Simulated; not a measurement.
Input, command and steps of a relaxation.

```yaml
crystal:
  lattice:
    - [-3.7085, 3.7085, 2.761]
    - [3.7085, -3.7085, 2.761]
    - [3.7085, 3.7085, -2.761]
  atoms:
    - { symbol: Na, position: [0.658, 0.158, 0.816] }
    - { symbol: Na, position: [0.158, 0.342, 0.5] }
    - { symbol: Na, position: [0.342, 0.842, 0.184] }
    - { symbol: Na, position: [0.842, 0.658, 0.5] }
    - { symbol: Au, position: [0.25, 0.25, 0.0] }
    - { symbol: Au, position: [0.75, 0.75, 0.0] }
basis:
  ecutwfc: 420
kpoints:
  mp_grid: { grid: [8, 8, 8] }
hamiltonian:
  xc: pbe
scf:
  occupations: { method: gaussian, width: 0.1 }
output:
  forces: true
  stress: true
  eigenvalues: true
relax:
  adjacent_minimum: "off"
  f_tol: 0.02
  max_steps: 70
  cell: { stress_tol: 0.1 }
```

```bash
dft run input.yaml --threads 2 --pin off --max-ram 5120MiB --backend cpu --events-out ev --progress --plain --runs-dir out
```

Computed with DFT PBE, scalar-relativistic, plane waves, PAW.

Of 5 frames 5 are shown, positions in Å and forces in eV/Å; the SCF threshold varies from step to step. Steps run on the plane waves of an earlier cell, with a Pulay correction in the pressure. The basis is chosen afresh for the last frame, the zero of the energies, and can be on the way; energy and pressure step there, also at an unchanged geometry.

```xyz
6
Lattice="-3.7085 3.7085 2.7610 3.7085 -3.7085 2.7610 3.7085 3.7085 -2.7610" Properties=species:S:1:pos:R:3:forces:R:3 pbc="T T T" step=1 free_energy_over_end_meV_per_atom=14.48 pressure_GPa=0.31
Na    1.1719    4.8804    0.0000    0.1680    0.1680    0.0000
Na    2.5366    1.1719    0.0000   -0.1680    0.1680    0.0000
Na    2.5366   -1.1719    2.7610   -0.1680   -0.1680    0.0000
Na    1.1719    2.5366    2.7610    0.1680   -0.1680    0.0000
Au    0.0000    0.0000    1.3805    0.0000    0.0000    0.0000
Au    0.0000    0.0000    4.1415    0.0000    0.0000    0.0000
6
Lattice="-3.6969 3.6969 2.8051 3.6969 -3.6969 2.8051 3.6969 3.6969 -2.8051" Properties=species:S:1:pos:R:3:forces:R:3 pbc="T T T" step=2 free_energy_over_end_meV_per_atom=4.35 pressure_GPa=0.05
Na    1.2140    4.9109    0.0000    0.0890    0.0890    0.0000
Na    2.4829    1.2140    0.0000   -0.0890    0.0890    0.0000
Na    2.4829   -1.2140    2.8051   -0.0890   -0.0890    0.0000
Na    1.2140    2.4829    2.8051    0.0890   -0.0890    0.0000
Au    0.0000    0.0000    1.4025    0.0000    0.0000    0.0000
Au    0.0000    0.0000    4.2076    0.0000    0.0000    0.0000
6
Lattice="-3.6736 3.6736 2.8438 3.6736 -3.6736 2.8438 3.6736 3.6736 -2.8438" Properties=species:S:1:pos:R:3:forces:R:3 pbc="T T T" step=3 free_energy_over_end_meV_per_atom=0.17 pressure_GPa=0.14
Na    1.2571    4.9307    0.0000    0.0120    0.0120    0.0000
Na    2.4165    1.2571    0.0000   -0.0120    0.0120    0.0000
Na    2.4165   -1.2571    2.8438   -0.0120   -0.0120    0.0000
Na    1.2571    2.4165    2.8438    0.0120   -0.0120    0.0000
Au    0.0000    0.0000    1.4219    0.0000    0.0000    0.0000
Au    0.0000    0.0000    4.2656    0.0000    0.0000    0.0000
6
Lattice="-3.6847 3.6847 2.8552 3.6847 -3.6847 2.8552 3.6847 3.6847 -2.8552" Properties=species:S:1:pos:R:3:forces:R:3 pbc="T T T" step=4 free_energy_over_end_meV_per_atom=0.04 pressure_GPa=-0.07
Na    1.2727    4.9573    0.0000    0.0010    0.0010    0.0000
Na    2.4120    1.2727    0.0000   -0.0010    0.0010    0.0000
Na    2.4120   -1.2727    2.8552   -0.0010   -0.0010    0.0000
Na    1.2727    2.4120    2.8552    0.0010   -0.0010    0.0000
Au    0.0000    0.0000    1.4276    0.0000    0.0000    0.0000
Au    0.0000    0.0000    4.2828    0.0000    0.0000    0.0000
6
Lattice="-3.6847 3.6847 2.8552 3.6847 -3.6847 2.8552 3.6847 3.6847 -2.8552" Properties=species:S:1:pos:R:3:forces:R:3 pbc="T T T" step=5 free_energy_over_end_meV_per_atom=0.00 pressure_GPa=-0.07
Na    1.2727    4.9573    0.0000    0.0010    0.0010    0.0000
Na    2.4120    1.2727    0.0000   -0.0010    0.0010    0.0000
Na    2.4120   -1.2727    2.8552   -0.0010   -0.0010    0.0000
Na    1.2727    2.4120    2.8552    0.0010   -0.0010    0.0000
Au    0.0000    0.0000    1.4276    0.0000    0.0000    0.0000
Au    0.0000    0.0000    4.2828    0.0000    0.0000    0.0000
```

The run took 42 s on 2 threads of Arm Neoverse V2, with other jobs on the host, peak memory 0.59 GiB.

Spin–orbit coupling is left out, which can shift energies with elements as heavy as these.